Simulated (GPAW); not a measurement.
Cu:

```xyz
1
Lattice="2.4391 0.0000 0.0000 -0.9036 2.2769 0.0000 -0.7493 -1.1489 2.0629" Properties=species:S:1:pos:R:3 pbc="T T T"
Cu    0.0000    0.0000    0.0000
```

This isn't the form of Cu at room conditions, which is fcc.

The cell isn't the ideal one: cell sheared at random, sigma 0.01, atoms nudged by 0.01 Å.

```yaml
Program: GPAW 26.7.0
Task: relaxation of cell and atoms
Functional: PBEsol
Dispersion: D3(BJ)
Potentials_or_basis: PAW data sets generated in the run's folder for this functional
Cutoff: 600 eV
Basis: pw
k_mesh: 8 × 8 × 8
Occupations: fermi-dirac, width 0.05 eV
Spin: no spin polarisation
```

At the start: pressure -6.7 GPa; volume 11.46 Å³/atom.

Problem. Where does the relaxation end?

Solution. Over 17 steps the energy falls by 51.4 meV/atom and the volume is 11.00 Å³/atom (-4.0 %); space group Fm-3m (No. 225, to 0.05 Å).

Step by step:
```tsv
step	energy change (eV)	largest force (eV/Å)	pressure (GPa)	volume (Å³)
1	0.0000	0.0000	-6.66	11.46
2	-0.0074	0.0000	-3.44	11.23
3	-0.0101	0.0000	0.51	10.98
4	-0.0104	0.0000	0.38	10.98
5	-0.0160	0.0000	-0.72	11.06
6	-0.0160	0.0000	-1.21	11.12
7	-0.0196	0.0000	-1.09	11.08
8	-0.0219	0.0000	-0.95	11.07
9	-0.0361	0.0000	0.67	10.97
10	-0.0382	0.0000	0.10	11.01
11	-0.0399	0.0000	-0.35	11.03
12	-0.0483	0.0000	-1.03	11.06
13	-0.0499	0.0000	-0.30	11.02
14	-0.0492	0.0000	2.39	10.86
15	-0.0480	0.0000	-3.54	11.23
16	-0.0514	0.0000	0.32	10.98
17	-0.0514	0.0000	0.01	11.00
```

Final structure:
```cif
data_structure
_symmetry_space_group_name_H-M 'P 1'
_symmetry_Int_Tables_number 1
_cell_length_a 2.5019
_cell_length_b 2.4977
_cell_length_c 2.5001
_cell_angle_alpha 120.259
_cell_angle_beta 89.568
_cell_angle_gamma 120.254
_cell_volume 11.00
loop_
_atom_site_label
_atom_site_type_symbol
_atom_site_fract_x
_atom_site_fract_y
_atom_site_fract_z
_atom_site_occupancy
Cu1 Cu 0.00000 0.00000 0.00000 1
```

Caveat: the k mesh is coarse (spacing up to 0.39 Å⁻¹), so the values aren't converged; with this Cu data set, volumes or pressures lay over 1.5 % or 2 GPa off other programs in two to four cells of ten; the real-space grid changes only in steps as the cell moves; pairwise dispersion overbinds metals, which lowers pressure and volume.

Time and hardware: the PBEsol+D3(BJ) cell relaxation behind this took 5 min of wall time on one thread of Arm Neoverse V2. The host was shared with other jobs.
